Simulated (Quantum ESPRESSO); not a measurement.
Crystal: NiI2.

```
I Ni
1.0
     1.94600    1.12352    6.54467
    -1.94600    1.12352    6.54467
     0.00000   -2.24705    6.54467
I Ni
2 1
Direct
  0.75000 0.75000 0.75000
  0.25000 0.25000 0.25000
  0.00000 0.00000 0.00000
```

Base run:

```yaml
Program: Quantum ESPRESSO 7.5
Functional: PBEsol
Potentials_or_basis: GBRV 1.5 PBEsol
Cutoff: 612 eV
Density_cutoff: 4898 eV
k_mesh: 6 × 6 × 6
Occupations: fermi-dirac, width 0.05 eV
Spin: collinear spin, ferromagnetic start
Starting_moments: "[0.0, 0.0, 1.0] μB"
```

Its results: band gap on the k mesh none (metal or under the smearing width); pressure -5.6 GPa; net moment 0.00 μB per cell; largest force 1.078 eV/Å.

Problem. The run is repeated on the same cell with these changes: k mesh from 6 × 6 × 6 to 8 × 8 × 8. What comes out?

Solution. Band gap on the k mesh none (metal or under the smearing width); pressure -3.6 GPa; net moment 1.89 μB per cell; site moments I +0.22; Ni +1.23 μB; largest force 1.021 eV/Å.

Caveats: semilocal functionals often make such compounds metallic where correlation or magnetic order opens a gap, which also shifts bond lengths; forces of over 1 eV/Å show positions far from the minimum, so gaps and moduli don't describe the material at rest; the Wannier minimisation didn't converge (some runs).

Not every run made on this cell is shown here.

Of two timed runs behind this (inputs of 3 atoms), the shorter needed 13 min of wall time and the longer 46 min, on 1 to 2 threads or MPI ranks of Arm Neoverse V1 or Arm Neoverse V2. Among them: PBEsol band structure, 13 min on 2 MPI ranks. The hosts were shared, so the times are rough.
